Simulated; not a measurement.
Superlattices of relaxed bulk Al (Fm-3m, 16.50 Å³/atom, gap on the mesh 0.00 eV) and Ir in the same structure; m/n counts planes of the exchanged element, first for Al. Cell and atoms are relaxed, and the formation energy counts from both relaxed end members.

Computed with DFT PBE, scalar-relativistic, plane waves, PAW.

Plane waves to 420 eV, a k mesh through Γ of 12×12×4 on the computed 6-atom cell and Gaussian smearing (0.10 eV); no spin polarisation.

Start (3/3 along [111]):

```xyz
6
Lattice="2.7974 0.0000 0.0000 -1.3987 2.4226 0.0000 0.0000 0.0000 13.7042" Properties=species:S:1:pos:R:3 pbc="T T T"
Al    0.0000    0.0000    0.0000
Al    0.0000    1.6151    2.2840
Al    1.3987    0.8075    4.5681
Ir    0.0000    0.0000    6.8521
Ir    0.0000    1.6151    9.1361
Ir    1.3987    0.8075   11.4202
```

Problem. Give the relaxed structure and its energy.

Solution. The free energy falls by 76 meV/atom.

- formation energy (meV/atom): -165.2
- volume (Å³/atom): 14.84
- gap on the mesh (eV): 0

Relaxed structure:
```yaml
crystal:
  lattice:
    - [2.81807, 0.00000, 0.00000]
    - [-1.40904, 2.44052, 0.00000]
    - [0.00000, 0.00000, 12.94827]
  atoms:
    - { symbol: Al, position: [0.00000, 0.00000, 0.99252] }
    - { symbol: Al, position: [0.33333, 0.66667, 0.16667] }
    - { symbol: Al, position: [0.66667, 0.33333, 0.34081] }
    - { symbol: Ir, position: [0.00000, 0.00000, 0.49436] }
    - { symbol: Ir, position: [0.33333, 0.66667, 0.66667] }
    - { symbol: Ir, position: [0.66667, 0.33333, 0.83897] }
```

Spin-orbit coupling is left out, which matters for the bands of heavy elements.

Small energy differences in metals hang on the k mesh (about 10 mJ/m² or 1 to 2 meV/atom on the mesh of the relaxation).

The run took 62 s on 2 threads of Arm Neoverse V1, with other jobs on the host, peak memory 0.49 GiB.